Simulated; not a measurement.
Input and command of a calculation (plane waves; scalar-relativistic PAW potentials unless the input names others):

```yaml
crystal:
  lattice:
    - [-2.1904913249, 2.1904913249, 2.1904913249]
    - [2.1904913249, -2.1904913249, 2.1904913249]
    - [2.1904913249, 2.1904913249, -2.1904913249]
  atoms:
    - { symbol: Ca, position: [0.0, 0.0, 0.0] }
basis:
  ecutwfc: 420
  ecutrho_ratio: 1
kpoints:
  mp_grid: { grid: [14, 14, 14] }
hamiltonian:
  xc: pbe
scf:
  occupations: { method: gaussian, width: 0.1 }
  max_iter: 100
output:
  forces: true
  eigenvalues: true
  stress: true
```

```bash
dft run input.yaml --threads 1 --pin off --max-ram 2560MiB --backend cpu --events-out ev --progress --plain --runs-dir out
```

Abridged log:
```
Pseudopotentials: kind: paw
Pseudopotential: Ca, paw, valence charge 10, recommended cutoff 420 eV (normal)
Functional definition: PBE
Crystal: 1 atom, lattice volume = 42.042 Å³
Basis set: ecut = 420 eV, 791 PW (Γ), exchange–correlation on 40×40×40 points (8 copies of the dense FFT grid, shifted against one another)
Bands: 9, of which v1, the nominal top of the filled ones, is band 5 counted from 1 (4 counted from 0)
Symmetry: 48 space group operations
Space group: Im-3m (ITA 229), of the structure as read, at distance tolerance 3.5e-5 Å
k-points: 104 of 2744
Initial density: superposition of atomic densities (neutral atoms: chi_scale 0, normalization atom), corrected by the library's trained network
Initial wavefunctions: pseudopotential atomic-orbital guess
Functional: x = pbe(κ = 0.804, μ = 0.21951497), c = pbe(β = 0.06672455)
SCF iter   1: F=—  HF=-1816.926902 eV  |F-HF|=—  |Δ(HF+E_count)|=         —  Δρ=2.94e-3  dr2=5.93e-4  ethr=1.77e-3  ⟨swp⟩=5.9  Hψ=7652  notcnv=0
SCF iter   2: F=—  HF=-1816.930555 eV  |F-HF|=—  |Δ(HF+E_count)|=   3.65e-3  Δρ=1.95e-3  dr2=2.56e-4  ethr=5.93e-6  ⟨swp⟩=2.0  Hψ=2296  notcnv=0
SCF iter   3: F=—  HF=-1816.933259 eV  |F-HF|=—  |Δ(HF+E_count)|=   2.70e-3  Δρ=1.53e-4  dr2=4.84e-6  ethr=2.56e-6  ⟨swp⟩=2.0  Hψ=1567  notcnv=0
SCF iter   4: F=—  HF=-1816.933049 eV  |F-HF|=—  |Δ(HF+E_count)|=   2.10e-4  Δρ=4.62e-5  dr2=4.77e-7  ethr=4.84e-8  ⟨swp⟩=2.0  Hψ=1471  notcnv=0
SCF iter   5: F=-1816.933051 eV  HF=-1816.933051 eV  |F-HF|=4.85e-8  |Δ(HF+E_count)|=   1.72e-6  Δρ=1.03e-5  dr2=5.55e-8  ethr=4.77e-9  ⟨swp⟩=2.0  Hψ=1469  notcnv=0
SCF iter   6: F=-1816.933051 eV  HF=-1816.933051 eV  |F-HF|=7.86e-9  |Δ(HF+E_count)|=   5.07e-8  Δρ=4.34e-6  dr2=6.05e-9  ethr=5.55e-10  ⟨swp⟩=2.0  Hψ=2997  notcnv=0
SCF 1 converged in 6 iterations: F = -1816.933051 eV  dr2 = 6.05e-9
SCF converged after 6 iterations
Free energy (F): -1816.933051 eV
Harris-Foulkes:  -1816.933051 eV  (|F-HF|=7.86e-9)
Internal energy: -1816.924517 eV  (E = F + TS)
E sigma→0 (E₀):  -1816.928784 eV
Entropy (-TS):   -0.008534 eV (-8.534 meV/atom)
Fermi energy:    5.109780 eV
--- Forces (eV/Å), atoms counted from 1 ---
  atom   1  Ca     0.00000000     0.00000000     0.00000000
--- Stress (GPa, compression-positive) ---
        1.834387       0.000000       0.000000
        0.000000       1.834387       0.000000
        0.000000       0.000000       1.834387
  P = ⅓ Tr σ = 1.8344 GPa (18.344 kbar)
```

What should be changed?

The fault is a density cutoff too low for products of the waves, which reach up to 4 times the waves' cutoff (basis.ecutrho_ratio: not typed → 1, the first being the value of the sound run). Setting it back cures it. The log, from which this was withheld above, says: «Warning: basis.ecutrho_ratio = 1 (ecutrho = 420 eV) is below the records' recommended 1680 eV» «settings of this run that can trade accuracy for cost: basis.ecutrho_ratio < 4. Do not mix this run's numbers with those of runs without the same settings; the input reference describes each key» The run converged all the same, with an energy at zero smearing 85.83 meV/atom below the reference's, pressure 1.83 GPa, largest force 0.000 eV/Å, no gap on the mesh, so convergence alone doesn't show that an input is right. A reference run from the same start on usual settings converged with pressure 0.04 GPa, largest force 0.000 eV/Å, no gap on the mesh.

The run took 2.3 s on 1 thread of Arm Neoverse V2 (shared host), peak memory 0.29 GiB.